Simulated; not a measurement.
SiC (Moissanite 3C):

```xyz
2
Lattice="0.0000 2.1790 2.1790 2.1790 0.0000 2.1790 2.1790 2.1790 0.0000" Properties=species:S:1:pos:R:3 pbc="T T T"
Si    0.0000    0.0000    0.0000
C     3.2685    3.2685    3.2685
```

| Quantity | Value |
| --- | --- |
| Program | unnamed code |
| Task | phonons |
| Functional | LDA |
| Potentials or basis | built-in PAW |
| Cutoff | 420 eV (not typed: the program's choice for these potentials) |
| k mesh | 7 × 7 × 7 |
| Occupations | fixed |
| Spin | no spin polarisation |
| q mesh | 2 × 2 × 2 |
| Path | [["G", "X", "W", "K", "G", "L", "U", "W", "L", "K"], ["U", "X"]] |
| Points for each segment of the path | 8 |

Q: Is this structure dynamically stable at this level, and how far does the spectrum reach?

A: Yes, as far as this q mesh shows: no mode on the path is imaginary. The highest frequency is 952 cm⁻¹.

A q mesh this small can miss soft modes between its points.

Caveat: the q mesh is small, so phonon branches between its points and thermal values are rough.

Timing: the LDA phonon run behind this took 39 s of wall time on 2 threads of Intel Xeon at 2.7 GHz, with a peak memory of 0.49 GiB. The host was shared with other jobs. The program was a development build.
